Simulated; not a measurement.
Wanted: an ASE script for a run.

```
Task                : single point
Functional          : LDA
Potentials or basis : built-in PAW accurate
Cutoff              : 840 eV
Density cutoff      : 5040 eV
k mesh              : 8 × 8 × 8
Occupations         : fermi-dirac, width 0.05 eV
Spin                : no spin polarisation
Driver              : calculator
Conventional        : yes
```

The structure of NbRu lies in NbRu.cif:

```cif
data_NbRu
_cell_length_a 3.18400000
_cell_length_b 3.18400000
_cell_length_c 3.18400000
_cell_angle_alpha 90.00000000
_cell_angle_beta 90.00000000
_cell_angle_gamma 90.00000000
_space_group_name_H-M_alt 'Pm-3m'
_space_group_name_Hall '-P 4 2 3'
_space_group_IT_number 221
loop_
_space_group_symop_operation_xyz
'x,y,z'
'-x,-y,-z'
'-y,x,z'
'y,-x,-z'
'-x,-y,z'
'x,y,-z'
'y,-x,z'
'-y,x,-z'
'x,-y,-z'
'-x,y,z'
'-y,-x,-z'
'y,x,z'
'-x,y,-z'
'x,-y,z'
'y,x,-z'
'-y,-x,z'
'z,x,y'
'-z,-x,-y'
'z,-y,x'
'-z,y,-x'
'z,-x,-y'
'-z,x,y'
'z,y,-x'
'-z,-y,x'
'-z,x,-y'
'z,-x,y'
'-z,-y,-x'
'z,y,x'
'-z,-x,y'
'z,x,-y'
'-z,y,x'
'z,-y,-x'
'y,z,x'
'-y,-z,-x'
'x,z,-y'
'-x,-z,y'
'-y,z,-x'
'y,-z,x'
'-x,z,y'
'x,-z,-y'
'-y,-z,x'
'y,z,-x'
'-x,-z,-y'
'x,z,y'
'y,-z,-x'
'-y,z,x'
'x,-z,y'
'-x,z,-y'
loop_
_atom_site_label
_atom_site_type_symbol
_atom_site_symmetry_multiplicity
_atom_site_Wyckoff_symbol
_atom_site_fract_x
_atom_site_fract_y
_atom_site_fract_z
_atom_site_occupancy
Ru1 Ru 1 b 0.5000000000 0.5000000000 0.5000000000 1
Nb1 Nb 1 a 0.0000000000 0.0000000000 0.0000000000 1
```

One way to write it, as run:

run.py

```python
import json

import ase.io
import numpy as np
from ase.calculators.calculator import CalculationFailed, Calculator
from ase.stress import full_3x3_to_voigt_6_stress
from ase.units import GPa

import dft as az

class DftCalculator(Calculator):
    implemented_properties = ["energy", "free_energy", "forces", "stress", "magmom"]

    def calculate(self, atoms, properties, system_changes):
        super().calculate(atoms, properties, system_changes)
        structure = atoms.copy()
        structure.set_constraint()
        structure.set_momenta(None)
        structure.set_masses(None)
        outcome = (
            az.Crystal.from_ase(structure)
            .calculation()
            .basis(xc_grid=2)
            .kpoints(8, 8, 8)
            .functional("lda")
            .pseudopotentials(kind="paw", level="accurate")
            .scf(tolerance=2e-10)
            .occupations(method="fermi_dirac", width=0.05)
            .forces()
            .stress()
            .run(threads=2)
        )
        if not outcome.report["converged"]:
            raise CalculationFailed("SCF not converged")
        report = outcome.report
        self.results = {
            "free_energy": report["lagrangian_ev"],
            "energy": report["lagrangian_ev"],
            "forces": np.array(report["forces_ev_ang"]),
            "stress": -GPa * full_3x3_to_voigt_6_stress(report["stress_gpa"]),
            "magmom": report["magnetization_mub"],
        }

np.set_printoptions(precision=5, suppress=True, linewidth=110)
atoms = ase.io.read("NbRu.cif")
atoms.info.pop("occupancy", None)
atoms.calc = DftCalculator()
print(f"free energy {atoms.get_potential_energy():.6f} eV")
print("forces (eV/A)", atoms.get_forces(), sep="\n")
print("stress (GPa, Voigt, tension positive)", atoms.get_stress() / GPa, sep="\n")
print(f"moment {atoms.get_magnetic_moment():.4f} muB")
```

Potentials or basis: built-in PAW accurate.

Run with:

```bash
$ python run.py
```

It gave:

- Pressure: -14.1 GPa

Run time: 2.6 s on 2 threads of Arm Neoverse V2, with other jobs on the host, peak memory 0.5 GiB.
